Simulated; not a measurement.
# Y2Be2SiO7: which input changes reach the field gradients?

Cell: a COD entry.

Space group P-42_1m (No. 113); a = 7.2810, c = 4.7550 Å.

| site | Wyckoff | site symmetry | x | y | z |
| --- | --- | --- | --- | --- | --- |
| Y | 4e | ..m | 0.8407 | 0.3407 | 0.5072 |
| Be | 4e | ..m | 0.6372 | 0.1372 | 0.9616 |
| Si | 2a | -4.. | 0.0000 | 0.0000 | 0.0000 |
| O11 | 4e | ..m | 0.6416 | 0.1416 | 0.2928 |
| O15 | 8f | 1 | 0.9183 | 0.8379 | 0.2005 |
| O23 | 2c | 2.mm | 0.0000 | 0.5000 | 0.1824 |

One atom of each set is listed.

Reference run. Level of theory: DFT, PBE, plane waves and PAW, scalar-relativistic, 420 eV cutoff, Γ-centred 3×3×5 k-points, Fermi–Dirac smearing 0.02 eV.

It gives V_zz (10²¹ V/m²) Y -12.29 (η 0.15), O15 4.08 (η 0.34), Be -0.46 (η 0.60), among others. Each of these runs changes the input as listed (caps on SCF iterations aside):

A. kpoints.mp_grid.shift: not typed → [0.5, 0.5, 0.5]; total_charge: not typed → 1; hamiltonian.hubbard: not typed → {sites: [{species: Y, l: d, u_eff: 2.0}], double_counting: amf}
B. kpoints.mp_grid.grid: [3, 3, 5] → [2, 2, 2]; scf.occupations.method: fermi_dirac → methfessel_paxton; scf.occupations.width: 0.02 → 0.025

Problem. How does each run end, and how far do the gradients move?

Solution. 

```
run     Y V_zz (η)  O15 V_zz (η)   Be V_zz (η)  largest change of a gradient tensor, all atoms                                                                                                               note
  A  -10.93 (0.13)   3.63 (0.05)  -0.42 (0.60)                                            2.06  converged; cell charge +1 on a uniform background; no gap left; odd number of electrons without spin polarisation
  B  -12.29 (0.15)   4.07 (0.34)  -0.46 (0.60)                                            0.02                                                                       converged; mesh coarser than the reference's
```

Run A moves them most, on Y (V_zz from -12.29 to -10.93); against its own size the tensor moves most on O23 among sites above 0.3 (by 1.36, V_zz from -0.68 to -0.76).

Run A changes kpoints.mp_grid.shift, total_charge, hamiltonian.hubbard together, so the table can't tell their shares apart.

On the reference run: The largest force is 0.3 eV/Å, so the atoms aren't at the calculated equilibrium and relaxing them would move these values. Without spin–orbit coupling (the program notes it for Y) the gradients can shift by some per cent, and by up to a factor of two, as the program warns.

Cost: 3 timed runs behind this (inputs of 24 atoms) needed 7.3 to 22 s of wall time each, on one thread of Intel Xeon 6975P-C (Granite Rapids). Launch command: `dft run input.yaml --threads 1 --pin off --max-ram 2560MiB --backend cpu --events-out ev --progress --plain --runs-dir out`. The hosts were shared with other jobs. The program was a development build.
